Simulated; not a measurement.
# ZnAg (Pm-3m): a series of runs

Runs on ZnAg. Level: PBEsol. Tasks: single point, equation of state.

All numbers are computed with an electronic-structure code; they aren't measurements. Logs are shortened: lines on timing, memory, paths and dates and some standing lists are left out, and cuts for length are marked.

**1. The crystal as given**

The structure is cubic, space group Pm-3m (No. 221). The conventional cell has a = 3.156 Å, b = 3.156 Å, c = 3.156 Å, α = 90.00°, β = 90.00°, γ = 90.00°. Ag (site symmetry m-3m) is surrounded by 8 Zn at 2.73 Å. Around Zn (site symmetry m-3m) lie 8 Ag at 2.73 Å.

**2. Single point, PBEsol, 14.77 Å³/atom (volume scaled by 0.94)**

input.yaml reads:

```yaml
crystal:
  lattice:
    - [3.0915737591, 0.0, 0.0]
    - [0.0, 3.0915737591, 0.0]
    - [0.0, 0.0, 3.0915737591]
  atoms:
    - { symbol: Ag, position: [0.0, 0.0, 0.0] }
    - { symbol: Zn, position: [0.5, 0.5, 0.5] }
hamiltonian:
  xc: pbesol
  pseudopotentials: { kind: paw }
kpoints:
  mp_grid: { grid: [8, 8, 8] }
scf:
  occupations: { method: fermi_dirac, width: 0.05 }
output:
  forces: true
  stress: true
  eigenvalues: true
  write_density: true
  write_potential: true
  elf: true
  volumetric_format: npy
```

Potentials or basis: built-in PAW.

Launch:

```
dft run input.yaml --threads 2 --pin off --max-ram 5632MiB --backend cpu --events-out ev --progress --plain --runs-dir out
```

What it wrote:

```text
Warning: RAYON_NUM_THREADS=2 ignored (pool sized by the plan → 2); use --threads N
Engine: dft, aarch64-unknown-linux-gnu
Pseudopotentials: kind: paw
Pseudopotential: Ag, paw, valence charge 19, recommended cutoff 420 eV (normal), Ag.paw
Pseudopotential: Zn, paw, valence charge 12, recommended cutoff 420 eV (normal), Zn.paw
Functional definition: PBEsol
  exchange = pbesol_x
  correlation = pbesol_c
Crystal: 2 atoms, lattice volume = 29.549 Å³
Basis set: ecut = 420 eV, 587 PW (Γ), exchange–correlation on 48×48×48 points (8 copies of the dense FFT grid, shifted against one another)
Bands: 20, of which v1, the nominal top of the filled ones, is band 16 counted from 1 (15 counted from 0)
Symmetry: 48 space group operations
Space group: Pm-3m (ITA 221), of the structure as read, at distance tolerance 3.1e-5 Å
k-points: 35 of 512
Non-local potential: Ag, projectors of the file, l = 0: 3, l = 1: 2, l = 2: 2, l = 3: 1
Non-local potential: Zn, projectors of the file, l = 0: 2, l = 1: 2, l = 2: 3, l = 3: 1
PAW form: soft (Blöchl's): semilocal exchange-correlation on the pseudo side does not see the compensation charge
PAW frozen core: Ag, regenerated for the run's functional, and the local potential with it (the file was generated under x = pbe(κ = 0.804, μ = 0.2195149727645171), c = pbe(β = 0.06672455060314922))
PAW frozen core: Zn, regenerated for the run's functional, and the local potential with it (the file was generated under x = pbe(κ = 0.804, μ = 0.2195149727645171), c = pbe(β = 0.06672455060314922))
PAW one-centre angular grid: Ag, 590 points (default); XC on 64 Gauss nodes
PAW one-centre angular grid: Zn, 590 points (default); XC on 64 Gauss nodes
Initial density: superposition of atomic densities (neutral atoms: chi_scale 0, normalization atom), corrected by the library's trained network
Initial wavefunctions: pseudopotential atomic-orbital guess
Functional: x = pbesol(κ = 0.804, μ = 0.12345679012345678), c = pbesol(β = 0.046)
SCF iter   1: F=—  HF=-10803.292335 eV  |F-HF|=—  |Δ(HF+E_count)|=         —  Δρ=7.97e-3  dr2=1.51e-2  ethr=1.77e-3  ⟨swp⟩=5.5  Hψ=2955  notcnv=0
preconditioner: auto → none  [insulator: Δε(μ)=0.229 eV  Ē_g=13.174 eV  σ=0.050 eV  W_gap=0.81  n_scr=6 (ndim 8)  ℏωp=32.8 eV  f_vac=0.000  D(μ)=0.46/eV (n_scr^D=0)  ε∞_Penn≈7.2]
SCF iter   2: F=—  HF=-10803.290178 eV  |F-HF|=—  |Δ(HF+E_count)|=   2.16e-3  Δρ=4.55e-3  dr2=5.29e-3  ethr=4.88e-5  ⟨swp⟩=2.1  Hψ=1598  notcnv=0  defer=14
SCF iter   3: F=—  HF=-10803.288677 eV  |F-HF|=—  |Δ(HF+E_count)|=   1.50e-3  Δρ=9.52e-4  dr2=6.93e-5  ethr=1.71e-5  ⟨swp⟩=2.6  Hψ=1120  notcnv=0  defer=14
SCF iter   4: F=—  HF=-10803.288696 eV  |F-HF|=—  |Δ(HF+E_count)|=   1.87e-5  Δρ=6.54e-4  dr2=5.57e-5  ethr=2.24e-7  ⟨swp⟩=2.0  Hψ=1075  notcnv=0  defer=14
SCF iter   5: F=—  HF=-10803.288687 eV  |F-HF|=—  |Δ(HF+E_count)|=   9.14e-6  Δρ=3.10e-5  dr2=1.81e-7  ethr=1.80e-7  ⟨swp⟩=2.1  Hψ=1001  notcnv=0  defer=14
SCF iter   6: F=-10803.288687 eV  HF=-10803.288687 eV  |F-HF|=2.54e-9  |Δ(HF+E_count)|=   3.59e-8  Δρ=9.89e-6  dr2=1.07e-8  ethr=3.23e-10  ⟨swp⟩=8.8  Hψ=4448  notcnv=0
SCF 1 converged in 6 iterations: F = -10803.288687 eV  dr2 = 1.07e-8
SCF converged after 6 iterations
Free energy (F): -10803.288687 eV
Harris-Foulkes:  -10803.288687 eV  (|F-HF|=2.54e-9)
Internal energy: -10803.284691 eV  (E = F + TS)
E sigma→0 (E₀):  -10803.286689 eV
Entropy (-TS):   -0.003996 eV (-1.998 meV/atom)
Fermi energy:    15.890917 eV
--- Per-component energies (eV) ---
  E_band       = -163.258123
  E_kinetic    = 659.741834
  E_local      = -3627.134037  (includes V_loc(G=0)·N_el)
  E_nonlocal   = 694.394577
  E_hartree    = 1600.656891
  E_xc         = -321.107941
  E_vxc        = -289.188227  (∫ρ·V_xc dr)
  E_paw        = -5622.470807  (= ΣΔE_a)
  E_vpaw       = -802.388050  (= ΣTr[D̂ρ^β])
  E_aug_tail   = -0.000080  (compensation charges beyond the density's cutoff)
  E_ewald      = -4188.485223
  E_core_change = 1.120094  (= ΣΔE_core)
  E_smearing   = -0.003996  (= −TS)
  E_closure    = -0.000000  (closes the sum)
  Σ components = -10803.288687   (vs F -10803.288687, Δ=0.00e0)
--- Forces (eV/Å), atoms counted from 1 ---
  atom   1  Ag    -0.00000000     0.00000000     0.00000000
  atom   2  Zn     0.00000000    -0.00000000     0.00000000
  max |Σ_I F_I| component: 1.37e-29 eV/Å
--- Stress (GPa, compression-positive) ---
        3.370949      -0.000000       0.000000
       -0.000000       3.370949       0.000000
        0.000000       0.000000       3.370949
  P = ⅓ Tr σ = 3.3709 GPa (33.709 kbar)
--- Band table (eV; the first three rows and the last of 35) ---
  k-point 0: bands = ["-76.6063", "-40.0818", "-40.0818", "-40.0818", "6.1232", "7.9718", "7.9718", "8.6965", "8.6965", "8.6965", "10.4946", "10.4946", "11.7312", "11.7312", "11.7312", "21.5486", "21.5486", "21.5486", "27.2448", "27.5643"]
  k-point 1: bands = ["-76.6060", "-40.0876", "-40.0814", "-40.0814", "6.3925", "8.0310", "8.0518", "8.6930", "8.6930", "8.7206", "10.4481", "10.5544", "11.5789", "11.5789", "11.7067", "19.7713", "22.0129", "22.0129", "27.4195", "27.5168"]
  k-point 2: bands = ["-76.6053", "-40.1015", "-40.0803", "-40.0803", "7.1552", "8.1859", "8.2557", "8.6874", "8.6874", "8.7805", "10.3237", "10.7033", "11.2359", "11.2359", "11.6458", "16.9622", "23.2911", "23.2911", "27.3853", "27.5970"]
  k-point 34: bands = ["-76.6001", "-40.1140", "-40.1140", "-40.1140", "8.3964", "8.3964", "8.3964", "9.0627", "9.0627", "9.5715", "9.5715", "9.5715", "12.1492", "12.1492", "18.0139", "20.2996", "20.2996", "20.2996", "21.0799", "21.0799"]
```

It took 1.2 s on 2 threads of Arm Neoverse V1, shared host; peak memory 0.3 GiB.

What came out:

```yaml
Free_energy: -10803.2887 eV
Pressure: 3.4 GPa
Band_gap_on_the_k_mesh: none (metal or under the smearing width)
```

Caveat: the PAW data sets come from PBE, with cores solved anew for the run's functional, which leaves a small shift of forces and pressure.

**3. Single point, PBEsol, 15.09 Å³/atom (volume scaled by 0.96)**

input.yaml reads:

```yaml
crystal:
  lattice:
    - [3.1133461226, 0.0, 0.0]
    - [0.0, 3.1133461226, 0.0]
    - [0.0, 0.0, 3.1133461226]
  atoms:
    - { symbol: Ag, position: [0.0, 0.0, 0.0] }
    - { symbol: Zn, position: [0.5, 0.5, 0.5] }
hamiltonian:
  xc: pbesol
  pseudopotentials: { kind: paw }
kpoints:
  mp_grid: { grid: [8, 8, 8] }
scf:
  occupations: { method: fermi_dirac, width: 0.05 }
output:
  forces: true
  stress: true
  eigenvalues: true
```

Potentials or basis: built-in PAW.

Launch:

```
dft run input.yaml --threads 2 --pin off --max-ram 5632MiB --backend cpu --events-out ev --progress --plain --runs-dir out
```

It took 0.94 s on 2 threads of Arm Neoverse V1, shared host; peak memory 0.3 GiB.

It converged, with:

```
Free energy            : -10803.2966 eV
Pressure               : 0.7 GPa
Band gap on the k mesh : none (metal or under the smearing width)
```

Caveat: the PAW data sets come from PBE, with cores solved anew for the run's functional, which leaves a small shift of forces and pressure.

**4. Single point, PBEsol, 15.40 Å³/atom (volume scaled by 0.98)**

input.yaml: that of step 3 with these lines changed.

```diff
@@ -2,5 +2,5 @@
   lattice:
-    - [3.1133461226, 0.0, 0.0]
-    - [0.0, 3.1133461226, 0.0]
-    - [0.0, 0.0, 3.1133461226]
+    - [3.1348181537, 0.0, 0.0]
+    - [0.0, 3.1348181537, 0.0]
+    - [0.0, 0.0, 3.1348181537]
   atoms:
```

Launch:

```
dft run input.yaml --threads 2 --pin off --max-ram 5632MiB --backend cpu --events-out ev --progress --plain --runs-dir out
```

It took 0.96 s on 2 threads of Arm Neoverse V1, shared host; peak memory 0.3 GiB.

The run converged. Its results:

```
Free energy            : -10803.2948 eV
Pressure               : -1.6 GPa
Band gap on the k mesh : none (metal or under the smearing width)
```

Caveat: the PAW data sets come from PBE, with cores solved anew for the run's functional, which leaves a small shift of forces and pressure.

**5. Single point, PBEsol, 15.72 Å³/atom**

input.yaml: that of step 4 with these lines changed.

```diff
@@ -2,5 +2,5 @@
   lattice:
-    - [3.1348181537, 0.0, 0.0]
-    - [0.0, 3.1348181537, 0.0]
-    - [0.0, 0.0, 3.1348181537]
+    - [3.156, 0.0, 0.0]
+    - [0.0, 3.156, 0.0]
+    - [0.0, 0.0, 3.156]
   atoms:
@@ -19 +19,5 @@
   eigenvalues: true
+  write_density: true
+  write_potential: true
+  elf: true
+  volumetric_format: npy
```

Launch:

```
dft run input.yaml --threads 2 --pin off --max-ram 5632MiB --backend cpu --events-out ev --progress --plain --runs-dir out
```

Wall time 1.2 s (2 threads of Arm Neoverse V1, shared host); peak memory 0.3 GiB.

The run converged. Its results:

* Free energy: -10803.2846 eV
* Pressure: -3.6 GPa
* Band gap on the k mesh: none (metal or under the smearing width)

Caveat: the PAW data sets come from PBE, with cores solved anew for the run's functional, which leaves a small shift of forces and pressure.

**6. Single point, PBEsol, 16.03 Å³/atom (volume scaled by 1.02)**

input.yaml: that of step 5 with these lines changed.

```diff
@@ -2,5 +2,5 @@
   lattice:
-    - [3.156, 0.0, 0.0]
-    - [0.0, 3.156, 0.0]
-    - [0.0, 0.0, 3.156]
+    - [3.1769012714, 0.0, 0.0]
+    - [0.0, 3.1769012714, 0.0]
+    - [0.0, 0.0, 3.1769012714]
   atoms:
@@ -19,5 +19 @@
   eigenvalues: true
-  write_density: true
-  write_potential: true
-  elf: true
-  volumetric_format: npy
```

Potentials or basis: built-in PAW.

Launch:

```
dft run input.yaml --threads 2 --pin off --max-ram 5632MiB --backend cpu --events-out ev --progress --plain --runs-dir out
```

Wall time 0.98 s (2 threads of Arm Neoverse V1, shared host); peak memory 0.3 GiB.

Results (log left out):

```yaml
Free_energy: -10803.2668 eV
Pressure: -5.4 GPa
Band_gap_on_the_k_mesh: none (metal or under the smearing width)
```

Caveat: the PAW data sets come from PBE, with cores solved anew for the run's functional, which leaves a small shift of forces and pressure.

**7. Single point, PBEsol, 16.35 Å³/atom (volume scaled by 1.04)**

input.yaml: that of step 6 with these lines changed.

```diff
@@ -2,5 +2,5 @@
   lattice:
-    - [3.1769012714, 0.0, 0.0]
-    - [0.0, 3.1769012714, 0.0]
-    - [0.0, 0.0, 3.1769012714]
+    - [3.1975310785, 0.0, 0.0]
+    - [0.0, 3.1975310785, 0.0]
+    - [0.0, 0.0, 3.1975310785]
   atoms:
```

Launch:

```
dft run input.yaml --threads 2 --pin off --max-ram 5632MiB --backend cpu --events-out ev --progress --plain --runs-dir out
```

Run time: 0.98 s. Hardware: 2 threads of Arm Neoverse V1, shared host; peak memory 0.3 GiB.

Results (log left out):

```yaml
Free_energy: -10803.2426 eV
Pressure: -6.9 GPa
Band_gap_on_the_k_mesh: none (metal or under the smearing width)
```

Caveat: the PAW data sets come from PBE, with cores solved anew for the run's functional, which leaves a small shift of forces and pressure.

**8. Single point, PBEsol, 16.66 Å³/atom (volume scaled by 1.06)**

input.yaml: that of step 7 with these lines changed.

```diff
@@ -2,5 +2,5 @@
   lattice:
-    - [3.1975310785, 0.0, 0.0]
-    - [0.0, 3.1975310785, 0.0]
-    - [0.0, 0.0, 3.1975310785]
+    - [3.2178980676, 0.0, 0.0]
+    - [0.0, 3.2178980676, 0.0]
+    - [0.0, 0.0, 3.2178980676]
   atoms:
@@ -19 +19,5 @@
   eigenvalues: true
+  write_density: true
+  write_potential: true
+  elf: true
+  volumetric_format: npy
```

Launch:

```
dft run input.yaml --threads 2 --pin off --max-ram 5632MiB --backend cpu --events-out ev --progress --plain --runs-dir out
```

Wall time 1.3 s (2 threads of Arm Neoverse V1, shared host); peak memory 0.31 GiB.

It converged, with:

| Property | Result |
| --- | --- |
| Free energy | -10803.2126 eV |
| Pressure | -8.3 GPa |
| Band gap on the k mesh | none (metal or under the smearing width) |

Caveat: the PAW data sets come from PBE, with cores solved anew for the run's functional, which leaves a small shift of forces and pressure.

**9. Equation of state, PBEsol**

Potentials or basis: built-in PAW.

This step only gathers the single runs of the series.

Results:

```
Equilibrium volume                      : 15.18 Å³/atom
Bulk modulus                            : 115 GPa
Pressure derivative of the bulk modulus : 5.3
```

Energy against volume, from the lowest point:
| volume (Å³/atom) | energy (meV/atom) |
| --- | --- |
| 14.774 | 3.95 |
| 15.089 | 0.00 |
| 15.403 | 0.88 |
| 15.717 | 6.02 |
| 16.032 | 14.90 |
| 16.346 | 27.02 |
| 16.660 | 42.01 |
